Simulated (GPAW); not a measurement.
ZrPbO3:

```
Pb Zr O
1.0
     4.13400    0.00000    0.00000
     0.00000    2.94500    2.94850
     0.00000   -2.94500    2.94850
Pb Zr O
1 1 3
Direct
  0.00000 0.00000 0.00000
  0.50000 0.53100 0.53100
  0.00000 0.52000 0.52000
  0.50000 0.03800 0.51800
  0.50000 0.51800 0.03800
```

Base run:

| Quantity | Value |
| --- | --- |
| Program | GPAW 26.7.0 |
| Functional | r2SCAN |
| Potentials or basis | GPAW PAW data sets (gpaw-data 1.2.1) |
| Cutoff | 800 eV |
| Basis | pw |
| k mesh | 4 × 4 × 4 |
| Occupations | fermi-dirac, width 0.05 eV |
| Spin | spin-orbit coupling, no magnetisation |

Its results: band gap on the k mesh 2.30 eV, direct; pressure -0.2 GPa.

Question: The run is repeated on the same cell with these changes: functional from r2SCAN to r4SCAN. What comes out?

Answer: Band gap on the k mesh 2.21 eV, indirect (least direct gap 2.29 eV); pressure -1.3 GPa.

Caveats: spin-orbit coupling was added after a scalar SCF, so levels and gaps hold it while energy, forces, pressure and moments don't; this program's spin-orbit splittings come out too wide for heavy elements; the PAW data sets were made with another functional, which shifts forces and pressure a little.

A k mesh can miss the band edges.

Wall times with 5 atoms in the input: r2SCAN band structure, 6.7 min; r4SCAN band structure, 8 min. They ran on one thread of Arm Neoverse V2. This isn't a like-for-like benchmark. The hosts were shared with other jobs.
